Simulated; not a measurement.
In in place of Ga: GaAs and InAs

Method: DFT PBE+D3(BJ), scalar-relativistic, plane waves, PAW. Settings: cutoff 420 eV, Γ-centred meshes spaced at most about 0.3 Å⁻¹, and about 0.25 Å⁻¹ or finer for metals (2π included), Gaussian smearing. No spin polarisation.

The zero of energy is the elements' standard structures at the same level; no fitted shifts are applied.

GaAs in the zinc blende type (F-43m (No. 216); Materials Project, matches COD) has a = 5.675 Å, 22.84 Å³/atom, shortest distance 2.46 Å (Ga–As), formation energy -0.31 eV/atom, a gap of 0.43 eV on its mesh:

```
CELL_PARAMETERS angstrom
0.00000 2.83743 2.83743
2.83743 0.00000 2.83743
2.83743 2.83743 0.00000
ATOMIC_POSITIONS crystal
Ga 0.00000 0.00000 0.00000
As 0.75000 0.75000 0.75000
```

Task: Predict cell, gap and energy of InAs in the same type.

Result: InAs (COD) has a = 6.112 Å, 28.54 Å³/atom, shortest distance 2.65 Å (In–As), formation energy -0.18 eV/atom, no gap on its mesh. The volume per atom changes by +24.9 % and the formation energy by +0.14 eV/atom (from unrounded values). The gap closes. The covalent radius goes from 1.22 Å (Ga) to 1.42 Å (In), a change of +0.20 Å, and the nearest contact of that site goes from 2.46 Å (Ga–As) to 2.65 Å (In–As); the electronegativity goes from 1.81 to 1.78.

```
CELL_PARAMETERS angstrom
0.00000 3.05609 3.05609
3.05609 0.00000 3.05609
3.05609 3.05609 0.00000
ATOMIC_POSITIONS crystal
In 0.25000 0.25000 0.25000
As 0.00000 0.00000 0.00000
```

Kohn–Sham gaps at this level usually fall short of measured ones. The zero gap of InAs F-43m may come from the functional, which often closes small gaps. A negative formation energy doesn't yet make a cell stable against other compositions.

Replacing Ga with In expands the zinc blende lattice mainly through cation size: the nearest contact lengthens from 2.46 Å to 2.65 Å, close to the change in covalent radius. The electronegativities are nearly equal, so a change in bond polarity is an unlikely main cause. The less negative formation energy suggests weaker covalent overlap in the longer In–As bonds, although it also contains the different cohesion of elemental Ga and In and is no direct measure of bond strength.

The gap trend has the expected direction. The conduction-band minimum at Γ is an antibonding combination of cation and anion s states, and it drops towards the As p valence top as the bond lengthens. InAs is nevertheless a narrow direct-gap semiconductor, so the closure exaggerates a real trend, probably because the functional places this s-like state too low relative to the valence band. Missing spin-orbit coupling can't explain the closure, since including it would raise the valence top and narrow the gap further.
